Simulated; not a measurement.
Al2O3, a database entry at a rescaled volume

```
CELL_PARAMETERS angstrom
5.87391 1.44918 0.00000
5.87391 -1.44918 0.00000
1.33448 0.00000 -5.43714
ATOMIC_POSITIONS crystal
O 0.16268 0.16268 0.87724
O 0.83732 0.83732 0.12276
O 0.48945 0.48945 0.73873
O 0.51055 0.51055 0.26127
O 0.82995 0.82995 0.56137
O 0.17005 0.17005 0.43863
Al 0.10134 0.10134 0.20560
Al 0.89866 0.89866 0.79440
Al 0.35235 0.35235 0.31261
Al 0.64765 0.64765 0.68739
```

Method: r2SCAN, no spin polarisation; PAW, plane waves to 500 eV, 6×6×4 Γ-centred mesh, fermi-dirac occupations (width 0.0218 eV), atoms fixed.

**Electronic structure.** The gap is 5.50 eV, indirect (the least direct gap found is 5.62 eV).
**Band edges.** Within 0.7 eV of the edges, the states project mainly on O p (97 %) below the gap and on Al s (42 %), O s (30 %) and Al p (19 %) above it.
**Stress.** The pressure is 4.2 GPa (compression positive), so with the atoms held at these fractions the cell would first expand; the forces are large, so a full relaxation may end otherwise. The principal stresses -3.1, 0.7, 15.1 GPa differ, so its shape would change too.
**Forces.** The largest is on Al7 (and as large on other atoms): 2.29 eV/Å, components (-1.90, 0.00, 1.29). It makes 166° with the line to a nearest neighbour, O6 at 1.69 Å, pointing away from it.

Origin: a database entry at a rescaled volume. Caveats: forces this large suggest misplaced atoms in the database entry; atoms or cell far from equilibrium.

Time and hardware: the run behind this (10 atoms in its input) took 15 s of wall time on one thread (processor not recorded). The program was a development build.
